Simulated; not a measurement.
The cell is CsNbWO₆ (Imma) from a database structure; cell and atoms were relaxed with r2SCAN. The symmetry is Imma (No. 74, orthorhombic); conventional cell a = 7.311 Å, b = 7.384 Å, c = 10.416 Å, 15.62 Å³ an atom. Cs has 18 O at 3.23–3.75 Å; Nb has 6 O at 1.96–1.99 Å; W has 6 O at 1.90–1.92 Å; O has 2 W at 1.92 Å and 3 Cs at 3.33–3.75 Å; O has 2 Nb at 1.96 Å and 3 Cs at 3.23–3.72 Å; O has 1 W at 1.90 Å and 1 Nb at 1.99 Å and 3 Cs at 3.27–3.74 Å.

3 runs of the program on this cell differ in the functional (and in the settings that go with it). Levels are in eV from each run's valence top; v1 is the last filled band, c1 the first empty one.

Run A, mean stress +4.0 GPa (compression positive):
```
point     v4     v3     v2     v1    c1    c2
    Γ  -0.71  -0.48  -0.46  -0.33  2.84  2.87
    X  -0.31  -0.19  -0.16  -0.04  3.05  3.21
   F₂  -0.31  -0.26  -0.22  -0.07  3.01  3.11
   Y₀  -0.40  -0.33  -0.17  -0.01  3.09  3.19
    R  -0.38  -0.33  -0.29  -0.12  3.20  3.26
    W  -0.39  -0.39  -0.07  -0.07  3.13  3.13
```

Run B, mean stress -1.9 GPa (compression positive):
```
point     v4     v3     v2     v1    c1    c2
    Γ  -0.73  -0.50  -0.49  -0.40  4.08  4.14
    X  -0.35  -0.23  -0.15  -0.06  4.31  4.50
   F₂  -0.34  -0.30  -0.22  -0.08  4.28  4.41
   Y₀  -0.42  -0.36  -0.19  -0.01  4.34  4.47
    R  -0.41  -0.35  -0.31  -0.15  4.50  4.56
    W  -0.42  -0.42  -0.07  -0.07  4.43  4.43
```

Run C, mean stress -2.0 GPa (compression positive):
```
point     v4     v3     v2     v1    c1    c2
    Γ  -0.71  -0.49  -0.48  -0.39  4.83  4.89
    X  -0.35  -0.23  -0.14  -0.05  5.06  5.25
   F₂  -0.34  -0.30  -0.23  -0.07  5.04  5.16
   Y₀  -0.41  -0.36  -0.19  -0.01  5.09  5.23
    R  -0.40  -0.34  -0.31  -0.14  5.25  5.32
    W  -0.42  -0.42  -0.07  -0.07  5.18  5.18
```

Q: Match the runs to PBE, HSE06, PBE0.

A: A is PBE, B is HSE06, C is PBE0. In order of the gap: PBE 2.84, HSE06 4.08, PBE0 4.83 eV.

Calculated for a static, non-magnetic cell.

Spin-orbit coupling is left out, which matters wherever the heavy atoms make up the band edges.

The stress of a hybrid is loosely converged in these runs.

Wall-clock times with 18 atoms in the input: PBE relaxation, 42 s; PBE band structure, 46 s; r2SCAN relaxation, 63 s; PBE0 single point, 3.3 min; HSE06 single point, 4.9 min. They ran on one NVIDIA H100 GPU, with 4 threads of AMD EPYC 7R13 (Zen 3). The times give a sense of scale, and aren't a controlled comparison. The hosts were shared, and the program was a development build.
